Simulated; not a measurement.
The system is Sn2Pt.

```
CELL_PARAMETERS angstrom
0.00000 3.21250 3.21250
3.21250 0.00000 3.21250
3.21250 3.21250 0.00000
ATOMIC_POSITIONS crystal
Pt 0.00000 0.00000 0.00000
Sn 0.75000 0.75000 0.75000
Sn 0.25000 0.25000 0.25000
```

- Program: an electronic-structure code
- Task: relaxation of cell and atoms
- Functional: PBE
- Dispersion: D4
- Potentials or basis: built-in PAW
- Cutoff: 420 eV (not typed: the program's choice for these potentials)
- k mesh: 7 × 7 × 7
- Occupations: fermi-dirac, width 0.05 eV
- Spin: no spin polarisation

At the start: volume 22.10 Å³/atom.

Task: How do energy, volume and symmetry change on relaxing?

Result: It ends after 4 steps and the volume is 22.66 Å³/atom (+2.5 %); space group Fm-3m (No. 225, to 0.05 Å).

The path:
| step | energy change (eV) | largest force (eV/Å) | volume (Å³) |
| --- | --- | --- | --- |
| 1 | 0.0000 | 0.0000 | 66.31 |
| 2 | -0.0133 | 0.0000 | 68.12 |
| 3 | -0.0135 | 0.0000 | 67.98 |
| 4 | -0.0143 | 0.0000 | 67.98 |

Final structure:
```
Pt Sn
1.0
     0.00000    3.23930    3.23930
     3.23930    0.00000    3.23930
     3.23930    3.23930    0.00000
Pt Sn
1 2
Direct
  0.00000 0.00000 0.00000
  0.75000 0.75000 0.75000
  0.25000 0.25000 0.25000
```

Caveat: the plane-wave basis is chosen anew once the cell has moved, so the energies of steps on either side of that aren't comparable; pairwise dispersion overbinds metals, which lowers pressure and volume.

Time and hardware: a run of the PBE+D4 cell relaxation behind this (3 atoms in its input) took 8.1 s (wall time) on one thread of Intel Xeon at 2.3 GHz, with a peak memory of 0.4 GiB. Command: `dft run input.yaml --threads 1 --pin off --max-ram 3584MiB --backend cpu --events-out ev --progress --plain --runs-dir out`. The host was shared with other jobs. The program was a development build.
